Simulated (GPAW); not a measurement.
Set up this calculation in GPAW 26.7.0, as an ASE script.

| Property | Result |
| --- | --- |
| Task | single point |
| Functional | PBE |
| Potentials or basis | GPAW PAW data sets (gpaw-data 1.2.1) |
| Cutoff | 800 eV |
| Basis | pw |
| k mesh | 8 × 8 × 11 |
| Occupations | fermi-dirac, width 0.05 eV |
| Spin | no spin polarisation |
| Maxiter | 100 |

The structure of IrO2 lies in IrO2.cif:

```cif
data_IrO2
_cell_length_a 4.50510000
_cell_length_b 4.50510000
_cell_length_c 3.15860000
_cell_angle_alpha 90.00000000
_cell_angle_beta 90.00000000
_cell_angle_gamma 90.00000000
_space_group_name_H-M_alt 'P4_2/mnm'
_space_group_name_Hall '-P 4n 2n'
_space_group_IT_number 136
loop_
_space_group_symop_operation_xyz
'x,y,z'
'-x,-y,-z'
'-y+1/2,x+1/2,z+1/2'
'y+1/2,-x+1/2,-z+1/2'
'-x,-y,z'
'x,y,-z'
'y+1/2,-x+1/2,z+1/2'
'-y+1/2,x+1/2,-z+1/2'
'x+1/2,-y+1/2,-z+1/2'
'-x+1/2,y+1/2,z+1/2'
'-y,-x,-z'
'y,x,z'
'-x+1/2,y+1/2,-z+1/2'
'x+1/2,-y+1/2,z+1/2'
'y,x,-z'
'-y,-x,z'
loop_
_atom_site_label
_atom_site_type_symbol
_atom_site_symmetry_multiplicity
_atom_site_Wyckoff_symbol
_atom_site_fract_x
_atom_site_fract_y
_atom_site_fract_z
_atom_site_occupancy
Ir1 Ir 2 a 0.5000000000 0.5000000000 0.5000000000 1
O1 O 4 f 0.8077000000 0.1923000000 0.5000000000 1
```

One way to write it, as run:

run.py

```python
from ase.dft.bandgap import bandgap
from ase.io import read, write
from ase.units import GPa
from gpaw import GPAW, PW

atoms = read('IrO2.cif')

calc = GPAW(mode=PW(800),
            xc='PBE',
            kpts={'size': (8, 8, 11), 'gamma': True},
            occupations={'name': 'fermi-dirac', 'width': 0.05},
            nbands=47,
            convergence={'density': 1e-05, 'energy': 1e-05},
            maxiter=100,
            txt='gpaw.txt')
atoms.calc = calc
energy = atoms.get_potential_energy()
forces = atoms.get_forces()
stress = atoms.get_stress()
calc.write('gs.gpw')
write('result.traj', atoms)
print(f'Energy: {energy:.6f} eV')
print('Forces (eV/A):')
print(forces.round(4))
print('Stress (GPa):', (stress / GPa).round(3))
print('Fermi level:', round(calc.get_fermi_level(), 4), 'eV')
print(f'Gap: {bandgap(calc)[0]:.4f} eV, direct: {bandgap(calc, direct=True)[0]:.4f} eV')
```

Potentials or basis: GPAW PAW data sets (gpaw-data 1.2.1), pw.

The run is started by

```bash
$ OMP_NUM_THREADS=1 python run.py
```

Results of the run:

The pressure is 4.0 GPa. The largest force is 0.087 eV/Å and the band gap on the k mesh is none (metal or under the smearing width).

Run time: 5.9 min on 1 thread of Arm Neoverse V2, with other jobs on the host, peak memory 0.58 GiB.
